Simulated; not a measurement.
# TeO₂: the relaxed cell by functional

The starting cell is an entry of the Crystallography Open Database (1961):

```yaml
crystal:
  lattice:
    - [4.79600, 0.00000, 0.00000]
    - [0.00000, 4.79600, 0.00000]
    - [0.00000, 0.00000, 7.62600]
  atoms:
    - { symbol: Te, position: [0.02000, 0.02000, 0.00000] }
    - { symbol: Te, position: [0.48000, 0.52000, 0.25000] }
    - { symbol: Te, position: [0.98000, 0.98000, 0.50000] }
    - { symbol: Te, position: [0.52000, 0.48000, 0.75000] }
    - { symbol: O, position: [0.14200, 0.26800, 0.18200] }
    - { symbol: O, position: [0.23200, 0.64200, 0.43200] }
    - { symbol: O, position: [0.85800, 0.73200, 0.68200] }
    - { symbol: O, position: [0.76800, 0.35800, 0.93200] }
    - { symbol: O, position: [0.64200, 0.23200, 0.56800] }
    - { symbol: O, position: [0.73200, 0.85800, 0.31800] }
    - { symbol: O, position: [0.35800, 0.76800, 0.06800] }
    - { symbol: O, position: [0.26800, 0.14200, 0.81800] }
```

Atoms and cell were relaxed at zero pressure with plane-wave PAW DFT (one set of PAW datasets, made under PBE, for all functionals; 420 eV, r2SCAN 500 eV; 6×6×4 Γ-centred mesh, fermi-dirac occupations of width 0.020 eV; no spin polarisation, no spin-orbit coupling, no dispersion correction), keeping the symmetry (P4_12_12, No. 92).

How do the functionals compare with each other and with the entry?

The relaxed conventional cells:

| functional | a (Å) | c (Å) | volume (Å³/atom) | formation energy (eV/atom) |
| --- | --- | --- | --- | --- |
| LDA | 4.743 | 7.373 | 13.82 | -1.292 |
| PBEsol | 4.837 | 7.470 | 14.56 | -1.060 |
| PBE | 4.996 | 7.650 | 15.91 | -0.976 |
| r2SCAN | 4.845 | 7.708 | 15.08 | -1.060 |
| the entry | 4.796 | 7.626 | 14.62 | – |

LDA gives the smallest volume and PBE the largest, 15.1 % more, the usual order, since LDA overbinds and PBE's gradient terms loosen the lattice. Against the entry's volume: LDA -5.4 %, PBEsol -0.4 %, PBE +8.9 %, r2SCAN +3.2 %. No verdict is drawn from this: the entry is old or was flagged in a check, so the entry may be off as well as the functionals. The formation energies span 0.32 eV an atom, lowest under LDA.

Caveats: each relaxation keeps the start's symmetry, so a distorted cell may lie lower; computed cells are at 0 K with fixed nuclei, while the entry holds thermal expansion, often some tenths of a per cent in volume and more in soft crystals; no spin-orbit coupling, which moves formation energies of heavy elements; formation energies are at zero smearing against the elements' usual phases under the same functional, gases as free molecules, uncorrected.

Cost: 5 timed runs behind this (inputs of 12 atoms) needed 70 s to 1.8 min of wall time each (median 85 s), on 4 threads of Arm Neoverse V2. Launch command: `dft run input.yaml --threads 4 --pin off --max-ram 10240MiB --backend cpu --events-out ev --progress --plain --runs-dir out`. The hosts were shared, and the program was a development build.
